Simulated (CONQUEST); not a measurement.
Bi2Pt (Insizwaite):

```
CELL_PARAMETERS angstrom
6.70140 0.00000 0.00000
0.00000 6.70140 0.00000
0.00000 0.00000 6.70140
ATOMIC_POSITIONS crystal
Bi 0.87100 0.12900 0.62900
Bi 0.37100 0.87100 0.87100
Bi 0.12900 0.37100 0.12900
Bi 0.62900 0.62900 0.37100
Bi 0.12900 0.87100 0.37100
Bi 0.62900 0.12900 0.12900
Bi 0.87100 0.62900 0.87100
Bi 0.37100 0.37100 0.62900
Pt 0.50000 0.50000 0.00000
Pt 0.00000 0.50000 0.50000
Pt 0.50000 0.00000 0.50000
Pt 0.00000 0.00000 0.00000
```

```yaml
Program: CONQUEST 1.3
Task: single point
Functional: PBE
Potentials_or_basis: PseudoDojo NC PBE, DZP, grid cutoff 120 Ha
k_mesh: 4 × 4 × 4
Occupations: fermi-dirac, width 0.05 eV
Spin: no spin polarisation
```

On this cell: pressure 7.4 GPa; largest force 0.090 eV/Å; band gap on the k mesh none (metal or under the smearing width).

The same run follows on a disturbed copy (atoms moved at random, drawn with an rms of 0.05 Å):

```
Bi Pt
1.0
     6.70140    0.00000    0.00000
     0.00000    6.70140    0.00000
     0.00000    0.00000    6.70140
Bi Pt
8 4
Cartesian
  5.8345 0.8767 4.2119
  2.4753 5.7705 5.8006
  0.8443 2.4919 0.8964
  4.2376 4.1816 2.4958
  0.8662 5.8115 2.4554
  4.1837 0.8929 0.8979
  5.8806 4.2155 5.8264
  2.5354 2.4683 4.2018
  3.3371 3.3887 0.0105
  0.0198 3.3595 3.3373
  3.3651 0.0467 3.3687
  6.6975 0.0062 6.6722
```

Task: What changes?

Result: The energy (extrapolated to zero smearing) moves by +11.6 meV/atom; pressure 7.7 GPa; largest force 0.977 eV/Å; band gap on the k mesh none (metal or under the smearing width).

Forces on the atoms (eV/Å):
```
Bi   0.312 -0.034 -0.010
Bi  -0.033  0.769  0.110
Bi   0.298 -0.339 -0.360
Bi  -0.122  0.686 -0.122
Bi   0.219  0.423  0.058
Bi   0.126 -0.263 -0.565
Bi  -0.388  0.029  0.022
Bi  -0.545  0.339  0.466
Pt   0.259 -0.543 -0.012
Pt   0.110 -0.200  0.360
Pt  -0.146 -0.943 -0.212
Pt  -0.055  0.126  0.259
```

Stress tensor (GPa, compression positive):
```
 6.77 -0.23 -0.02
-0.23  8.25 -0.51
-0.02 -0.51  7.94
```

Caveats: spin-orbit coupling is left out, which moves the levels of the heavy elements; the basis of atomic orbitals isn't converged, which shifts pressures, moduli and gaps.

Cost: of two timed runs behind this (PBE single point), the shorter needed 5.9 min of wall time and the longer 7.1 min, on one thread of AMD EPYC 7R43 (Zen 3). Launch command: `OMP_NUM_THREADS=1 Conquest`. The hosts were shared with other jobs.
